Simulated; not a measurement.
Calculated with an electronic-structure code: NaAg2, settings compared

input.yaml:

```yaml
crystal:
  lattice:
    - [0.0, 3.970037, 3.970037]
    - [3.970037, 0.0, 3.970037]
    - [3.970037, 3.970037, 0.0]
  atoms:
    - { symbol: Ag, position: [0.625, 0.625, 0.625] }
    - { symbol: Ag, position: [0.125, 0.625, 0.625] }
    - { symbol: Ag, position: [0.625, 0.625, 0.125] }
    - { symbol: Ag, position: [0.625, 0.125, 0.625] }
    - { symbol: Na, position: [0.0, 0.0, 0.0] }
    - { symbol: Na, position: [0.25, 0.25, 0.25] }
  symmetry: { tolerance: 0.0003 }
kpoints:
  mp_grid: { grid: [4, 4, 4], shift: [0, 0, 0] }
magnetization:
  spin_polarized: false
scf:
  occupations: { method: fermi_dirac }
hamiltonian:
  pseudopotentials: { kind: paw }
  xc: pbe
basis:
  ecutwfc: 420
output:
  forces: true
  stress: true
  eigenvalues: true
```

Run with:

```bash
dft run input.yaml --threads 1 --pin off --max-ram 2560MiB --backend cpu --events-out ev --progress --plain --runs-dir out
```

Origin of the cell: a database entry, scaled a little.

The smearing width isn't typed, so it takes its default of 0.1 eV.

Output of this run (shortened):

```
SCF iter   1: F=—  HF=-33335.660403 eV  Δρ=1.56e-3  dr2=2.57e-3  defer=13
SCF iter   2: F=—  HF=-33335.663680 eV  Δρ=2.02e-3  dr2=3.97e-3  defer=9
SCF iter   3: F=—  HF=-33335.662611 eV  Δρ=2.49e-4  dr2=5.74e-5  defer=9
SCF iter   4: F=—  HF=-33335.662594 eV  Δρ=3.69e-5  dr2=8.08e-7  defer=4
SCF iter   5: F=-33335.662594 eV  HF=-33335.662594 eV  Δρ=1.18e-5  dr2=9.88e-8  defer=4
SCF iter   6: F=-33335.662594 eV  HF=-33335.662594 eV  Δρ=2.80e-6  dr2=7.85e-9
SCF 1 converged in 6 iterations: F = -33335.662594 eV  dr2 = 7.85e-9
SCF converged after 6 iterations
Free energy (F): -33335.662594 eV
Harris-Foulkes:  -33335.662594 eV  (|F-HF|=1.37e-9)
Internal energy: -33335.568578 eV  (E = F + TS)
E sigma→0 (E₀):  -33335.615586 eV
Entropy (-TS):   -0.094017 eV (-15.669 meV/atom)
Fermi energy:    11.043027 eV
--- Per-component energies (eV) ---
  E_band       = -1764.941662
  E_kinetic    = 2352.756089
  E_local      = -14366.475336  (includes V_loc(G=0)·N_el)
  E_nonlocal   = 548.157290
  E_hartree    = 6233.215466
  E_xc         = -818.019483
  E_vxc        = -1040.387973  (∫ρ·V_xc dr)
  E_paw        = -16133.595760  (= ΣΔE_a)
  E_vpaw       = -1725.414478  (= ΣTr[D̂ρ^β])
  E_aug_tail   = 0.001142  (compensation charges beyond the density's cutoff)
  E_ewald      = -11151.607985
  E_smearing   = -0.094017  (= −TS)
  Σ components = -33335.662594   (vs F -33335.662594, Δ=0.00e0)
--- Forces (eV/Å), atoms counted from 1 ---
  atom   1  Ag     0.000000    -0.000000    -0.000000
  atom   2  Ag     0.000000    -0.000000    -0.000000
  atom   3  Ag     0.000000     0.000000     0.000000
  atom   4  Ag     0.000000    -0.000000     0.000000
  atom   5  Na     0.000000     0.000000     0.000000
  atom   6  Na     0.000000     0.000000     0.000000
  max |Σ_I F_I| component: 9.25e-18 eV/Å
--- Stress (GPa, compression-positive) ---
        1.751433       0.000000      -0.000000
        0.000000       1.751433      -0.000000
        0.000000       0.000000       1.751433
  P = ⅓ Tr σ = 1.7514 GPa (17.514 kbar)
```

The same input was run again with these changes:

1. `hamiltonian.xc` pbe → lda
2. `basis.ecutwfc` 420 → "36.7 Ry"
3. `hamiltonian.hubbard` default → { sites: [{ species: Ag, l: d, u_eff: 1.0 }], double_counting: fll }; `scf.occupations.method` fermi_dirac → tetrahedron_uncorrected; `scf.algorithm` default → direct_min
4. `scf.mixing` default → { algorithm: anderson, beta: 0.95, ndim: 1, preconditioner: none }; `scf.max_iter` default → 75

```
 run            end  SCF iterations  P (GPa)  max force component (eV/Å)  moment (μB)  ΔE(σ→0) (meV/atom)
base      converged               6     1.75                       0.000            –                   0
   1      converged               6    -4.47                       0.000            –                   –
   2      converged               6     1.75                       0.000            –               -1.33
   3  input refused               0        –                           –            –                   –
   4      converged              50     1.75                       0.000            –                0.00
```

Energies are compared only where functional, datasets, charge and starting cell are the same.

Caveats of the base run: the k mesh is coarse if the cell is a metal.

Time of the base run: 3.4 s on 1 thread of Intel(R) Xeon(R) Platinum 8375C CPU @ 2.90GHz (Ice Lake), on a shared host, peak memory 0.45 GiB, from the program's own first density.
